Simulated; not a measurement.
NbW:

```
W Nb
1.0
     1.61743   -2.27363    0.00000
     1.61743    2.27363    0.00000
     0.00000    0.00000    4.59849
W Nb
1 1
Cartesian
  1.6174 0.0000 2.2992
  0.0000 0.0000 0.0000
```

The cell comes from a database or a generator and needn't be the stable form of this composition.

- Program: an electronic-structure code
- Task: relaxation of cell and atoms
- Functional: PBEsol
- Dispersion: D4
- Potentials or basis: built-in PAW
- Cutoff: 420 eV (not typed: the program's choice for these potentials)
- k mesh: 10 × 10 × 6
- Occupations: fermi-dirac, width 0.05 eV
- Spin: no spin polarisation

At the start: volume 16.91 Å³/atom.

Question: How do energy, volume and symmetry change on relaxing?

Answer: It ends after 6 steps and the volume is 16.25 Å³/atom (-3.9 %); space group Cmmm (No. 65, to 0.05 Å).

The path:
```csv
step,energy change (eV),largest force (eV/Å),volume (Å³)
1,0.0000,0.0000,33.82
2,-0.0397,0.0000,32.68
3,-0.0405,0.0000,32.49
4,-0.0406,0.0000,32.49
5,-0.0406,0.0000,32.50
6,-0.0403,0.0000,32.50
```

Final structure:
```
W Nb
1.0
     1.59435   -2.24913    0.00000
     1.59435    2.24913    0.00000
     0.00000    0.00000    4.53152
W Nb
1 1
Direct
  0.50000 0.50000 0.50000
  0.00000 0.00000 0.00000
```

Caveat: the plane-wave basis is chosen anew once the cell has moved, so the energies of steps on either side of that aren't comparable; pairwise dispersion overbinds metals, which lowers pressure and volume; the PAW data sets come from PBE, with cores solved anew for the run's functional, which leaves a small shift of forces and pressure.

The PBEsol+D4 cell relaxation behind this (2 atoms in its input) needed 15 s (wall time) on 2 threads of Arm Neoverse V1, with a peak memory of 0.35 GiB. Command: `dft run input.yaml --threads 2 --pin off --max-ram 5632MiB --backend cpu --events-out ev --progress --plain --runs-dir out`. The host was shared, and the program was a development build.
